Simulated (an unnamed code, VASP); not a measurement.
## Ti2O: VASP beside the unnamed code

```
Ti O
1.0
     2.93873    0.00000    0.00000
    -1.46937    2.54502    0.00000
     0.00000    0.00000    4.74421
Ti O
2 1
Direct
  0.33333 0.66667 0.72126
  0.66667 0.33333 0.27874
  0.00000 0.00000 0.00000
```

Change from the starting cell: volume scaled by 1.02.

Alike in both runs: task single point; functional PBE; k mesh 10 × 10 × 6; occupations fermi-dirac, width 0.05 eV; no spin polarisation.

|  | VASP | unnamed code |
| --- | --- | --- |
| version | VASP 6.6.1 | unnamed code |
| potentials or method | VASP PAW PBE potentials, release 64 (Ti_sv, O) | unnamed-code PAW |
| plane-wave cutoff (eV) | 520 | 420 |
| valence electrons in the cell | 30 | 30 |

The unnamed code gave:

| Quantity | Value |
| --- | --- |
| gap on the k mesh at the Fermi level (eV) | none |
| pressure (GPa) | 7.5 |
| largest component of the traceless stress (GPa) | 3.73 |
| rms of the force components (eV/Å) | 0.515 |

**Question.** What did VASP give for the same quantities?

**Answer.** gap on the k mesh at the Fermi level (eV): none; pressure (GPa): 7.7; largest component of the traceless stress (GPa): 3.75; rms of the force components (eV/Å): 0.495.

Atom by atom the forces differ by 0.020 eV/Å (rms over components). A gap of «none» marks a metal or a gap that the smearing closes.

Caveats: semilocal functionals often make such compounds metallic where correlation or magnetic order opens a gap, which also shifts bond lengths; forces of over 1 eV/Å show positions far from the minimum, so gaps and moduli don't describe the material at rest; the pressure holds a Pulay correction of +0.4 GPa for the finite cutoff (unnamed code).

How long it took:

- unnamed code: 2.6 s of wall time on 1 thread of an Intel Xeon at 2.3 GHz, started by `dft run input.yaml --threads 1 --pin off --max-ram 3584MiB --backend cpu --events-out ev --progress --plain --runs-dir out`.

Each time is that of a single run on a host shared with other jobs, which can slow it. A time includes anything else that the run computed. The unnamed code was a development build. These times show the scale of the cost.
